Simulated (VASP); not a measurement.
Li3ClO:

```
Cl O Li
1.0
     3.90834    0.00000    0.00000
     0.00000    3.90834    0.00000
     0.00000    0.00000    3.90834
Cl O Li
1 1 3
Direct
  0.00000 0.00000 0.00000
  0.50000 0.50000 0.50000
  0.50000 0.50000 0.00000
  0.50000 0.00000 0.50000
  0.00000 0.50000 0.50000
```

The cell comes from a database or a generator and needn't be the stable form of this composition.

```yaml
Program: VASP 6.6.1
Task: relaxation of cell and atoms
Functional: LDA
Potentials_or_basis: VASP PAW LDA potentials, release 64 (Cl, O, Li_sv)
Cutoff: 600 eV
k_mesh: 6 × 6 × 6
Occupations: gaussian, width 0.02 eV
Spin: no spin polarisation
```

At the start: pressure -5.6 GPa; volume 11.94 Å³/atom.

Q: How do energy, volume and symmetry change on relaxing?

A: Over 4 steps the energy falls by 24.6 meV/atom and the volume is 10.67 Å³/atom (-10.7 %); space group Pm-3m (No. 221, to 0.05 Å).

The path:
| step | energy change (eV) | largest force (eV/Å) | pressure (GPa) | volume (Å³) |
| --- | --- | --- | --- | --- |
| 1 | 0.0000 | 0.0000 | -5.64 | 59.70 |
| 2 | -0.0966 | 0.0000 | -2.92 | 56.14 |
| 3 | -0.1229 | 0.0000 | -0.27 | 53.58 |
| 4 | -0.1231 | 0.0000 | 0.02 | 53.33 |

Final structure:
```
Cl O Li
1.0
     3.76418    0.00000    0.00000
     0.00000    3.76418    0.00000
     0.00000    0.00000    3.76418
Cl O Li
1 1 3
Cartesian
  0.0000 0.0000 0.0000
  1.8821 1.8821 1.8821
  1.8821 1.8821 0.0000
  1.8821 0.0000 1.8821
  0.0000 1.8821 1.8821
```

Caveat: the cutoff is under 1.25 times the usual one of these potentials, so pressure, stress and relaxed cells hold a basis-set (Pulay) error.

Timing: the LDA cell relaxation behind this (5 atoms in its input) took 35 s on 2 MPI ranks of AMD EPYC 7R13 (Zen 3). Launch command: `mpirun -np 2 vasp_std > vasp.out`. The host was shared, so the time is rough.
